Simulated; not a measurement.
YCu:

```
Y Cu
1.0
     3.45812    0.00000    0.00000
     0.00000    3.45812    0.00000
     0.00000    0.00000    3.45812
Y Cu
1 1
Direct
  0.00000 0.00000 0.00000
  0.50000 0.50000 0.50000
```

The cell comes from a database or a generator and needn't be the stable form of this composition.

```yaml
Program: an electronic-structure code
Task: relaxation of cell and atoms
Functional: PBEsol
Dispersion: D3(BJ)
Potentials_or_basis: built-in PAW
Cutoff: "420 eV (not typed: the program's choice for these potentials)"
k_mesh: 8 × 8 × 8
Occupations: fermi-dirac, width 0.05 eV
Spin: no spin polarisation
```

At the start: volume 20.68 Å³/atom.

How do energy, volume and symmetry change on relaxing?

It ends after 5 steps and the volume is 19.11 Å³/atom (-7.6 %); space group Pm-3m (No. 221, to 0.05 Å).

The path:
| step | energy change (eV) | largest force (eV/Å) | volume (Å³) |
| --- | --- | --- | --- |
| 1 | 0.0000 | 0.0000 | 41.35 |
| 2 | -0.0347 | 0.0000 | 36.33 |
| 3 | -0.0609 | 0.0000 | 38.45 |
| 4 | -0.0613 | 0.0000 | 38.21 |
| 5 | -0.0608 | 0.0000 | 38.21 |

Final structure:
```
Y Cu
1.0
     3.36819    0.00000    0.00000
     0.00000    3.36819    0.00000
     0.00000    0.00000    3.36819
Y Cu
1 1
Cartesian
  0.0000 0.0000 0.0000
  1.6841 1.6841 1.6841
```

Caveat: the plane-wave basis is chosen anew once the cell has moved, so the energies of steps on either side of that aren't comparable; pairwise dispersion overbinds metals, which lowers pressure and volume; the PAW data sets come from PBE, with cores solved anew for the run's functional, which leaves a small shift of forces and pressure.

Timing: the PBEsol+D3(BJ) cell relaxation behind this (2 atoms in its input) needed 5.1 s (wall time) on 2 threads of Arm Neoverse V1, with a peak memory of 0.34 GiB. The command was `dft run input.yaml --threads 2 --pin off --max-ram 5632MiB --backend cpu --events-out ev --progress --plain --runs-dir out`. The host was shared, so the time is rough. The program was a development build.
